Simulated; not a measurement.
# LaIr₃B₂: a workflow

**What was measured.** A cell as deposited of hexagonal LaIr3B2 (space group P6/mmm), temperature not stated, from the Crystallography Open Database (1980, doi:10.1016/0038-1098(80)90221-5), has a, c = 5.543, 3.116 Å and 13.82 Å³/atom.

Level of theory: DFT, PBE, scalar-relativistic, no spin polarisation; plane waves to 420 eV with PAW datasets, 6×6×10 k-mesh, Gaussian smearing of 0.05 eV; PAW files: the program's generated set soft_2.

The chain of runs began from a cell as deposited in COD, expanded in volume.

The start, 1 % over the database's volume:

```xyz
6
Lattice="5.5614 0.0000 0.0000 -2.7807 4.8163 0.0000 0.0000 0.0000 3.1264" Properties=species:S:1:pos:R:3 pbc="T T T"
La    0.0000    0.0000    0.0000
B     0.0000    3.2109    0.0000
B     2.7807    1.6054    0.0000
Ir    2.7807    0.0000    1.5632
Ir    1.3904    2.4082    1.5632
Ir   -1.3904    2.4082    1.5632
```

The runs in order:

```csv
run,level,k-mesh,kind,V (Å³/atom),P (GPa),E − E(final) (meV/atom),gap on the mesh (eV)
1,PBE,6×6×10,cell and atoms relaxed,14.08,0.0,0.0,metal
```

The cell is relaxed to zero pressure at this level.

The final structure (symmetry read at 0.01 Å). Symmetry: P6/mmm, No. 191, hexagonal system. The conventional cell has a = 5.539 Å, b = 5.539 Å, c = 3.180 Å, α = 90.00°, β = 90.00°, γ = 120.00°. La (site symmetry 6/mmm) has 2 La at 3.18 Å and 12 Ir at 3.19 Å and 6 B at 3.20 Å as nearest neighbours. B (site symmetry -6m2) is surrounded by 6 Ir at 2.26 Å. Ir (site symmetry mmm) is surrounded by 4 B at 2.26 Å. (Shells end 15 % past the nearest neighbour.)

```tsv
atom	site	symmetry	x	y	z
La	1a	6/mmm	0.0000	0.0000	0.0000
B	2c	-6m2	0.3333	0.6667	0.0000
Ir	3g	mmm	0.5000	0.0000	0.5000
```

- At the final geometry the gap, band path included, is zero (metallic).
- Against the elements' standard states, run alike and uncorrected, the formation energy is -0.63 eV/atom.
- The runs in the table took roughly 1.3 core-minutes.

**Comparison.** The computed cell (5.539, 3.180 Å, 14.08 Å³/atom) differs from the database's by +1.9 % in volume, about +0.6 % in length. The axes miss by −0.1 %, +2.1 %, so errors cancel in the volume. PBE usually overestimates volumes by a few per cent. Spin–orbit coupling, left out, also moves the volume of such heavy elements' compounds.

Spin–orbit coupling, which matters for such heavy elements, is left out.

Hardware for the timed run behind this: 4 threads of Arm Neoverse V1. The host was shared with other jobs. The program was a development build.
